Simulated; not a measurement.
**Structures of TiGe2: which is lowest?**

Plane-wave DFT with scalar-relativistic PAW potentials, cutoff 420 eV, Γ-centred meshes chosen by cell and gap, Gaussian smearing with energies taken to zero width. Every cell was relaxed (cell and atoms) in a run of its own, within the symmetry of its start. Functional: PBE.

Relaxed structures (starts from databases or built by putting these elements on another compound's sites):
A. Fm-3m, 3 atoms in the computed cell, a = 6.182 Å; sites (symmetry × multiplicity) Ti m-3m × 4, Ge -43m × 8; start: built
B. Immm, 3 atoms in the computed cell, a = 3.729 Å, b = 5.075 Å, c = 6.138 Å; sites (symmetry × multiplicity) Ti mmm × 2, Ge mm2 × 4; start: built
C. Fddd, 6 atoms in the computed cell, a = 5.071 Å, b = 8.661 Å, c = 8.828 Å; sites (symmetry × multiplicity) Ti 222 × 8, Ge .2. × 16; start: database
D. I4/mmm, 3 atoms in the computed cell, a = 3.376 Å, c = 8.640 Å; sites (symmetry × multiplicity) Ti 4/mmm × 2, Ge 4mm × 4; start: built

Problem. Rank them by energy. Could pressure change the order?

Solution.
| structure | group | E − E(lowest) (meV/atom) | V (Å³/atom) | gap on mesh (eV) |
| --- | --- | --- | --- | --- |
| C | Fddd | 0.0 | 16.15 | 0.00 |
| D | I4/mmm | 164 | 16.41 | 0.00 |
| B | Immm | 445 | 19.36 | 0.00 |
| A | Fm-3m | 492 | 19.69 | 0.00 |

C is lowest, 164 meV/atom under D. The lowest is also the densest of these, so pressure wouldn't bring one of the others in at first order. Other structures may lie lower than all of these, and vibrations aren't counted.

Run times: 4 timed runs behind this (PBE cell relaxation; inputs of 3 to 6 atoms) took 41 s to 9.4 min of wall time each, on one thread of Intel Xeon Platinum 8259CL (Skylake/Cascade Lake). Launch command: `dft run input.yaml --threads 1 --pin off --max-ram 2560MiB --backend cpu --events-out ev --progress --plain --runs-dir out`. The hosts were shared with other jobs. The program was a development build.
